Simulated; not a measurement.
CdO2:

```
Cd O
1.0
     3.47623    0.00000    0.00000
    -1.73811    3.01050    0.00000
     0.00000    0.00000    4.14808
Cd O
1 2
Direct
  0.00000 0.00000 0.00000
  0.33333 0.66667 0.24422
  0.66667 0.33333 0.75578
```

The cell comes from a database or a generator and needn't be the stable form of this composition.

* Program: an electronic-structure code
* Task: relaxation of cell and atoms
* Functional: BLYP
* Dispersion: D4
* Potentials or basis: built-in PAW
* Cutoff: 420 eV (not typed: the program's choice for these potentials)
* k mesh: 9 × 9 × 7
* Occupations: fermi-dirac, width 0.05 eV
* Spin: no spin polarisation

At the start: volume 14.47 Å³/atom.

Question: Where does the relaxation end?

Answer: It ends after 11 steps and the volume is 12.28 Å³/atom (-15.1 %); space group P-3m1 (No. 164, to 0.05 Å).

The path:
```tsv
step	energy change (eV)	largest force (eV/Å)	volume (Å³)
1	0.0000	0.1133	43.41
2	-0.1579	0.1693	39.80
3	-0.2277	0.0137	37.38
4	-0.2342	0.0001	36.96
5	-0.2336	0.0032	37.16
6	-0.2213	0.0034	37.16
7	-0.2236	0.0038	36.85
8	-0.2235	0.0007	36.87
9	-0.2221	0.0006	36.87
10	-0.2222	0.0001	36.85
11	-0.2222	0.0001	36.85
```

Final structure:
```
CELL_PARAMETERS angstrom
3.41484 0.00000 0.00000
-1.70742 2.95734 0.00000
0.00000 0.00000 3.64928
ATOMIC_POSITIONS crystal
Cd 0.00000 0.00000 0.00000
O 0.33333 0.66667 0.28215
O 0.66667 0.33333 0.71785
```

Caveat: the volume moved by over 15 %; the plane-wave basis is chosen anew once the cell has moved, so the energies of steps on either side of that aren't comparable; the pressure holds a Pulay correction of +0.8 GPa for the finite cutoff; pairwise dispersion overbinds metals, which lowers pressure and volume; the PAW data sets come from PBE, with cores solved anew for the run's functional, which leaves a small shift of forces and pressure.

Run time: the BLYP+D4 cell relaxation behind this (3 atoms in its input) took 21 s (wall time) on 2 threads of Arm Neoverse V1, with a peak memory of 0.37 GiB. Launch command: `dft run input.yaml --threads 2 --pin off --max-ram 5632MiB --backend cpu --events-out ev --progress --plain --runs-dir out`. The host was shared with other jobs. The program was a development build.
